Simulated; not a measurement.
**La2O3: a relaxation**

The task, for La2O3: find the bulk's equilibrium cell.

Program: an electronic-structure code. Level of theory: DFT PBE, scalar-relativistic, plane waves, PAW. These are calculated values, not measurements.

## Step 1: The starting structure

It takes space group P321 (No. 150, trigonal). The conventional cell has a = 3.930 Å, b = 3.930 Å, c = 6.120 Å, α = 90.00°, β = 90.00°, γ = 120.00°. La (site symmetry 3) is surrounded by 3 O at 2.14 Å. O (site symmetry 2) has 2 O at 1.70 Å and 2 La at 2.14 Å as nearest neighbours.

Coordinates:

```
CELL_PARAMETERS angstrom
3.93000 0.00000 0.00000
-1.96500 3.40348 0.00000
0.00000 0.00000 6.12000
ATOMIC_POSITIONS crystal
La 0.33333 0.66667 0.25000
La 0.66667 0.33333 0.75000
O 0.25000 0.25000 0.00000
O 0.75000 0.00000 0.00000
O 0.00000 0.75000 0.00000
```

The structure comes from the Crystallography Open Database.

(A quick probe on a coarse mesh, which set the mesh and smearing, is not shown.)

## Step 3: A loose first relaxation

Contents of input.yaml:

```yaml
crystal:
  lattice:
    - [3.9299994531, 0.0, 0.0]
    - [-1.9649997266, 3.4034793633, 0.0]
    - [0.0, 0.0, 6.1199990384]
  atoms:
    - { symbol: La, position: [0.3333333333, 0.6666666667, 0.25] }
    - { symbol: La, position: [0.6666666667, 0.3333333333, 0.75] }
    - { symbol: O, position: [0.25, 0.25, 0.0] }
    - { symbol: O, position: [0.75, 0.0, 0.0] }
    - { symbol: O, position: [0.0, 0.75, 0.0] }
basis:
  ecutwfc: 420
kpoints:
  mp_grid: { grid: [6, 6, 4] }
hamiltonian:
  xc: pbe
scf:
  occupations: { method: gaussian, width: 0.1 }
output:
  forces: true
  stress: true
  eigenvalues: true
relax:
  adjacent_minimum: "off"
  f_tol: 0.05
  max_steps: 80
  cell: { stress_tol: 0.5 }
```

The run is started by

```console
> dft run input.yaml --threads 2 --pin off --max-ram 5632MiB --backend cpu --events-out ev --progress --plain --runs-dir out
```

Further runs follow: full relaxation.

What does the calculation give? Wanted: bulk: relaxed cell; bulk: volume.

**Answer**, as computed:

| quantity | value |
| --- | --- |
| bulk: relaxed cell | a = 6.371 Å, b = 6.371 Å, c = 3.287 Å, α = 90.00°, β = 90.00°, γ = 120.00° |
| bulk: space group (0.01 Å) | P6/mmm (No. 191) |
| bulk: volume | 23.11 Å³/atom |

In words: The bulk's volume changed by +41 %, so the start was far from this level's equilibrium or the structure changed its character. The shape changed too: the edges of the input's cell moved by +62.1, +62.1, -46.3 %. Against the measured lattice constant a of La2O3, 3.9381 Å (300 K; a printed reference work, monograph), the calculated 6.371 Å is off by +61.8 %. So large a difference can come from the functional (as between layers that it hardly binds), but also from another choice of axes, another phase or a misread value. The measured c of this compound is far from this cell's, so the row may belong to another stacking. A measured lattice constant c of La2O3 is 6.1361 Å (300 K; a printed reference work, monograph); the calculated 3.287 Å misses it by -46.4 %. That is the cell relaxed with PBE, without thermal expansion or zero-point motion. Spin-orbit coupling is left out, which matters for the bands of La.

**Sources of the measured values.**

From a printed reference work, monograph, for a bulk crystal of La2O3 at 300 K: lattice constant a 3.9381 Å; lattice constant c 6.1361 Å.

Wall time of the runs with 5 atoms in the input: PBE single point, 1.7 s; PBE cell relaxation (2 runs), 29 to 74 s each. They ran on 2 threads of Intel Xeon Platinum 8488C (Sapphire Rapids). This isn't a like-for-like benchmark. The hosts were shared with other jobs. The program was a development build.
